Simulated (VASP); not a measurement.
HgS: relaxation of cell and atoms with PBEsol

The system is HgS.

```
Hg S
1.0
     4.13771    0.00000    0.00000
    -2.06886    3.58336    0.00000
     0.00000    0.00000    9.43251
Hg S
3 3
Direct
  0.70680 0.00000 0.66667
  0.00000 0.70680 0.33333
  0.29320 0.29320 0.00000
  0.50285 0.00000 0.16667
  0.00000 0.50285 0.83333
  0.49715 0.49715 0.50000
```

Measurements of this composition are mostly on another form, of space group No. 152.

```json
{"Program": "VASP 6.6.1", "Task": "relaxation of cell and atoms", "Functional": "PBEsol", "Potentials or basis": "VASP PAW PBE potentials, release 64 (Hg, S)", "Cutoff": "600 eV", "k mesh": "9 × 9 × 3", "Occupations": "gaussian, width 0.03 eV", "Spin": "no spin polarisation", "Further INCAR settings": "ALGO = Normal; EDIFF = 1e-07; IBRION = 2; EDIFFG = -0.005; NSW = 90; ISIF = 3"}
```

* Relaxed volume: 23.32 Å³/atom
* Relaxed cell: a = 4.140 Å, b = 4.140 Å, c = 9.426 Å, α = 90.00°, β = 90.00°, γ = 120.00°
* Space group after relaxing (to 0.05 Å): P3_221 (No. 154)
* Energy gained by relaxing: 0.0 meV/atom
* Ionic steps: 3
* Pressure after relaxing: 0.0 GPa
* Largest force after relaxing: 0.003 eV/Å
* Band gap on the k mesh: 1.18 eV, indirect (least direct gap 1.21 eV)

Forces on the atoms (eV/Å):
```
Hg  -0.003  0.000  0.000
Hg   0.002 -0.003  0.000
Hg   0.002  0.003  0.000
S   -0.002  0.000  0.000
S    0.001 -0.002  0.000
S    0.001  0.002  0.000
```

Final structure:
```
Hg S
1.0
     4.13994    0.00000    0.00000
    -2.06997    3.58529    0.00000
     0.00000    0.00000    9.42605
Hg S
3 3
Direct
  0.70663 0.00000 0.66667
  0.00000 0.70663 0.33333
  0.29337 0.29337 0.00000
  0.50262 0.00000 0.16667
  0.00000 0.50262 0.83333
  0.49738 0.49738 0.50000
```

Levels at points of the mesh, in eV from the valence-band top:
```tsv
k point	band 24	band 25	band 26	band 27	band 28	band 29	band 30	band 31
(0.00, 0.00, 0.00)	-1.43	-0.36	-0.04	-0.04	1.18	3.13	3.13	4.82
```

Wall time 2.1 min on 2 MPI ranks on Intel(R) Xeon(R) 6975P-C (Granite Rapids) (shared host), peak memory 0.39 GiB a rank.

Caveat: the PAW data sets were made with another functional, which shifts forces and pressure a little; spin-orbit coupling is left out, which moves the levels of the heavy elements; an odd mesh through Γ misses points on the zone boundary, where band edges often lie.
